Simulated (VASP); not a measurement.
**TbTl under changes of volume**

One of the cells (27.110 Å³/atom); the others are scaled copies at fixed shape and fractional positions:

```xyz
2
Lattice="3.7849 0.0000 0.0000 0.0000 3.7849 0.0000 0.0000 0.0000 3.7849" Properties=species:S:1:pos:R:3 pbc="T T T"
Tl    1.8925    1.8925    1.8925
Tb    0.0000    0.0000    0.0000
```

```yaml
Program: VASP 6.6.1
Functional: PBE
Potentials_or_basis: VASP PAW PBE potentials, release 64 (Tl_d, Tb)
Cutoff: 520 eV
k_mesh: 7 × 7 × 7
Occupations: fermi-dirac, width 0.05 eV
Spin: collinear spin, ferromagnetic start
Starting_moments: "[0.0, 6.0] μB"
```

| volume (Å³/atom) | energy over the lowest point (meV/atom) | pressure (GPa) | moment (μB per cell) |
| --- | --- | --- | --- |
| 24.984 | 133.30 | 8.4 | 6.09 |
| 25.516 | ? | ? | ? |
| 26.047 | 126.12 | 4.7 | 6.08 |
| 27.110 | 6.34 | 2.5 | 6.07 |
| 27.642 | 0.00 | 1.5 | 6.06 |
| 28.173 | 98.38 | 0.3 | 6.04 |

Question: What does the run at 25.516 Å³/atom give?

Answer: Energy over the lowest point 108.04 meV/atom; pressure 6.9 GPa; moment 6.09 μB per cell.

The energies don't lie on one smooth curve, so no fit is given. The run at 28.173 Å³/atom lies farthest off, from a change of basis, grid or state.

Energies are extrapolated to zero smearing.

Caveats: the magnetic or orbital state may not be the lowest; without U or exact exchange the f levels are misplaced, which can close gaps and shift moments and volumes.

Time and hardware: 6 timed runs behind this (PBE equation of state; inputs of 2 atoms) took 2.1 to 4.5 min of wall time each (median 3 min), on one MPI rank of Intel Xeon Platinum 8375C (Ice Lake). Launch command: `mpirun -np 1 vasp_std > vasp.out`. The hosts were shared with other jobs, which can slow a run.
